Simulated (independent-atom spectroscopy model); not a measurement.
# Photoelectron survey of NaNdS₂

Material: NaNdS₂, density 3.947 g/cm³ (from a DFT-relaxed cell). Peak areas are calculated for a homogeneous solid (computed cross sections, dipole angular factors, TPP-2M paths, tabulated binding energies of the elements, no chemical shifts). The TPP-2M gap parameter is set to 0, which shortens the paths if the solid is an insulator. Listed are full shells bound by more than 14 eV, with kinetic energy above 150 eV and area above 1 % of the strongest (a doublet is listed only if both partners pass the cuts on binding and kinetic energy, and then whole if its stronger partner passes 1 %); Auger lines and the 2s levels of N, O and F are left out, and shallow levels are bands in real solids.

Input settings:

```yaml
task: "xps"
elements: ["Na", "Nd", "S"]
counts: [1, 1, 2]
density: 3.947   # g/cm^3
photon_energy: 1253.6   # eV
source_analyser_angle: 54.7   # deg
valence_electrons: 22
tpp_gap_parameter: 0.0   # eV
```

Conditions: photon energy 1253.6 eV, 54.7° between source and analyser.

Peaks as binding energy (eV) (assignment, relative intensity): 21.1 (Nd 5p, 5.2), 30.5 (Na 2p, 1.9), 37.5 (Nd 5s, 1.8), 63.5 (Na 2s, 3.4), 120.5 (Nd 4d, 60.5), 162.5 (S 2p3/2, 18.5), 163.6 (S 2p1/2, 9.5), 224.6 (Nd 4p3/2, 20.9), 230.9 (S 2s, 19.7), 243.3 (Nd 4p1/2, 9.6), 319.2 (Nd 4s, 7.9), 980.4 (Nd 3d5/2, 100.0), 1003.3 (Nd 3d3/2, 65.1), 1070.8 (Na 1s, 19.5).
